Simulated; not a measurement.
A plane-wave DFT run (scalar-relativistic PAW potentials unless the input names others): input and command.

```yaml
crystal:
  lattice:
    - [0.0, 2.7350468771, 2.7350468771]
    - [2.7350468771, 0.0, 2.7350468771]
    - [2.7350468771, 2.7350468771, 0.0]
  atoms:
    - { symbol: Si, position: [0.75, 0.75, 0.75] }
    - { symbol: Si, position: [0.5, 0.5, 0.5] }
basis:
  ecutwfc: 420
kpoints:
  mp_grid: { grid: [8, 8, 8] }
hamiltonian:
  xc: pbe
scf:
  occupations: { method: methfessel_paxton, width: 5.0 }
  max_iter: 75
output:
  forces: true
  eigenvalues: true
  stress: true
```

```bash
dft run input.yaml --threads 4 --pin off --max-ram 8192MiB --backend cpu --events-out ev --progress --plain --runs-dir out
```

Abridged log:
```
Basis set: ecut = 420 eV, 821 PW (Γ), exchange–correlation on 54×54×54 points (8 copies of the dense FFT grid, shifted against one another)
Bands: 18, of which v1, the nominal top of the filled ones, is band 4 counted from 1 (3 counted from 0)
Symmetry: 48 space group operations
k-points: 29 of 512
SCF iter   1: F=—  HF=-1270.729821 eV  |F-HF|=—  |Δ(HF+E_count)|=         —  Δρ=9.49e-3  dr2=4.50e-2  ethr=1.77e-3  ⟨swp⟩=4.7  Hψ=2923  notcnv=0
SCF iter   2: F=—  HF=-1270.724263 eV  |F-HF|=—  |Δ(HF+E_count)|=   5.56e-3  S|Δr|=    0.00e0  Δρ=5.58e-3  dr2=1.77e-2  ethr=5.62e-4  ⟨swp⟩=1.0  Hψ=754  notcnv=0
SCF iter   3: F=—  HF=-1270.721752 eV  |F-HF|=—  |Δ(HF+E_count)|=   2.51e-3  S|Δr|=    0.00e0  Δρ=5.08e-4  dr2=1.78e-4  ethr=2.21e-4  ⟨swp⟩=1.5  Hψ=560  notcnv=0
SCF iter   4: F=—  HF=-1270.721888 eV  |F-HF|=—  |Δ(HF+E_count)|=   1.36e-4  S|Δr|=    0.00e0  Δρ=1.65e-4  dr2=1.00e-5  ethr=2.22e-6  ⟨swp⟩=2.5  Hψ=780  notcnv=0
SCF iter   5: F=—  HF=-1270.721885 eV  |F-HF|=—  |Δ(HF+E_count)|=   2.32e-6  S|Δr|=    0.00e0  Δρ=2.03e-5  dr2=1.16e-7  ethr=1.25e-7  ⟨swp⟩=1.0  Hψ=522  notcnv=0
SCF iter   6: F=-1270.721885 eV  HF=-1270.721885 eV  |F-HF|=1.32e-11  |Δ(HF+E_count)|=   4.10e-9  S|Δr|=    0.00e0  Δρ=4.08e-7  dr2=8.44e-11  ethr=1.25e-9  ⟨swp⟩=6.4  Hψ=2420  notcnv=0
SCF 1 converged in 6 iterations: F = -1270.721885 eV  dr2 = 8.44e-11
SCF converged after 6 iterations
Stability not checked: this state was not tested for a lower state beside it, because cold or Methfessel-Paxton smearing, or corrected tetrahedra, fill the levels in a way that the test cannot read (fill_not_monotonic; see scf.lower_state_search)
Free energy (F): -1270.721885 eV
Harris-Foulkes:  -1270.721885 eV  (|F-HF|=1.32e-11)
Internal energy: -1271.274335 eV  (E = F + TS)
E sigma→0 (E₀):  -1270.859998 eV
Entropy (-TS):   0.552449 eV (276.225 meV/atom)
Fermi energy:    6.259119 eV
Step filling:    the computed levels leave a gap of 0.7120 eV = 0.1 smearing widths at the electron count; against every level under it full and every level over it empty, smearing changes F+E_penalty+E_count by +903.042 meV and its σ→0 estimate by +764.930 meV
--- Forces (eV/Å), atoms counted from 1 ---
  atom   1  Si     0.00000000     0.00000000     0.00000000
  atom   2  Si     0.00000000     0.00000000     0.00000000
--- Stress (GPa, compression-positive) ---
        0.085290       0.000000       0.000000
        0.000000       0.085290       0.000000
        0.000000       0.000000       0.085290
  P = ⅓ Tr σ = 0.0853 GPa (0.853 kbar)
```

Task: Find the fault.

Result: The fault is a smearing of electronvolts (scf.occupations: {"method": "gaussian", "width": 0.02} → {"method": "methfessel_paxton", "width": 5.0}, the first being the value of the sound run). Setting it back cures it. The run converged all the same, with an energy at zero smearing 378 meV/atom above the reference's, pressure 0.09 GPa, largest force 0.000 eV/Å, gap on the mesh 0.71 eV, so convergence alone doesn't show that an input is right. A reference run on usual settings, whose relaxation ended at this geometry, converged, and the end of its own relaxation has pressure 0.01 GPa, largest force 0.000 eV/Å, gap on the mesh 0.65 eV.

It took 0.47 s on 4 threads of Intel(R) Xeon(R) Platinum 8259CL CPU @ 2.50GHz (Skylake/Cascade Lake) (shared host), peak memory 0.34 GiB.